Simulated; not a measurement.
**Lattice dynamics at Γ of Cs2O (R-3m)**

Perturbation theory with PBEsol in a PAW code on the PBEsol cell, ground state and force constants on a 6×6×6 mesh. Calculated for a static, non-magnetic cell.

Space group R-3m (No. 166), trigonal; a = 4.109 Å, c = 21.030 Å in the conventional setting, 34.16 Å³ an atom. Cs has 3 O at 2.81 Å; O has 6 Cs at 2.81 Å.

Space group R-3m:H (No. 166). a = 4.109 Å, b = 4.109 Å, c = 21.030 Å, α = 90.00°, β = 90.00°, γ = 120.00°
```
atom  site  symmetry       x       y       z
  Cs    6c        3m  0.0000  0.0000  0.2615
   O    3a       -3m  0.0000  0.0000  0.0000
```

Optical modes without the longitudinal term:
```
ω (cm⁻¹)  degeneracy  IR intensity, summed over the level ((D/Å)²/amu)
      49           2                                              0.00
     100           1                                              0.00
     157           2                                             25.65
     290           1                                              4.19
```

All optical modes at Γ are real, from 49 to 290 cm⁻¹ without the longitudinal term; this says nothing of other wave vectors. With the long-range field the highest mode reaches 324 cm⁻¹. Of the real levels 2 are infrared active, the strongest at 157 cm⁻¹.

The electronic dielectric tensor ε∞ is 4.78 along x and y, 4.23 along z. With the ions relaxed, ε⁰ is 15.6 along x and y, 5.3 along z. Born charges, averaged over directions: Cs +1.24, O -2.48 e.

For comparison, on the r2SCAN cell the mean ε∞ is 4.04 with r2SCAN (ground state on 6×6×6; least gap 1.32 eV), 4.52 with PBE (ground state on 6×6×6; least gap 0.98 eV).

Spin-orbit coupling is left out.

Timing: 8 timed runs behind this took 4.4 s to 4.1 min of wall time each (median 35 s), on 2 threads of Intel Xeon Platinum 8375C (Ice Lake). For example: PBE band structure (3 atoms), 4.4 s; r2SCAN single point (3 atoms), 7.7 s; PBE relaxation (3 atoms), 25 s; PBEsol relaxation (3 atoms), 26 s; r2SCAN relaxation (3 atoms), 59 s; PBEsol phonon run, 82 s. This isn't a like-for-like benchmark. The hosts were shared, so the times are rough. The program was a development build.
